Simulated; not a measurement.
**NiTe, one cell by several methods**

```xyz
4
Lattice="3.9570 0.0000 0.0000 -1.9785 3.4269 0.0000 0.0000 0.0000 5.3540" Properties=species:S:1:pos:R:3 pbc="T T T"
Ni    0.0000    0.0000    0.0000
Ni    0.0000    0.0000    2.6770
Te    0.0000    2.2846    1.3385
Te    1.9785    1.1423    4.0155
```

Atoms are numbered in the order listed.

The cell is COD entry 9008906, as deposited and not checked against the literature; nothing was relaxed.

No spin–orbit coupling, which matters for the heavy atoms here.

All numbers are computed: DFT, PBE, PAW with the program's default frozen-core files, scalar-relativistic; DFT, PBE, all-electron PAW with datasets made for the crystal, scalar-relativistic; DFT, PBE, all-electron LAPW, scalar-relativistic.

For PAW: a Γ-centred 12×12×8 k mesh, Fermi–Dirac smearing of 0.08 eV, cutoff 420 eV, spin-polarised from start moments Ni1 1.5, Ni2 1.5 μB (the moments died away, and the run ended non-magnetic). The crystal-made all-electron datasets (AE datasets) take a cutoff of 280 eV at this cell. LAPW targets a basis error of 1 meV/atom. The runs share mesh, smearing and spin set-up. Plane-wave (PAW) pressures include the program's estimate of the Pulay term.

Stress and pressure are positive in compression.

Spin–orbit coupling is left out, which moves gradients at and beside heavy atoms by some per cent and at worst by a factor of two.

In a metal, gradients converge slowly with the k mesh: the values move by tens of per cent from one mesh to another, at times in sign, so only the comparison on one mesh counts.

Levels count from the Fermi level.

```tsv
quantity	PAW	AE datasets	LAPW
pressure (GPa)	2.90	2.90	2.90
stress xx (GPa)	3.88	3.88	3.88
stress zz (GPa)	0.95	0.94	0.94
highest filled level at A (eV)	-1.293	-1.294	-1.294
lowest empty level at A (eV)	0.773	0.773	0.773
highest filled level at L (eV)	-0.481	-0.482	-0.482
lowest empty level at L (eV)	0.426	0.427	0.427
highest filled level at Γ (eV)	-0.276	-0.278	-0.278
lowest empty level at Γ (eV)	1.280	1.281	1.280
field gradient Vzz at Ni1 (10²¹ V/m²)	-0.90	-0.89	–
field gradient Vzz at Te3 (10²¹ V/m²)	3.99	4.23	–
```

PAW's pressure differs from the LAPW value by about 0.01 GPa or less.

Cost: 3 timed runs behind this (inputs of 4 atoms) took 47 s to 2.7 min of wall time each, on one thread (processor not recorded). The program was a development build.
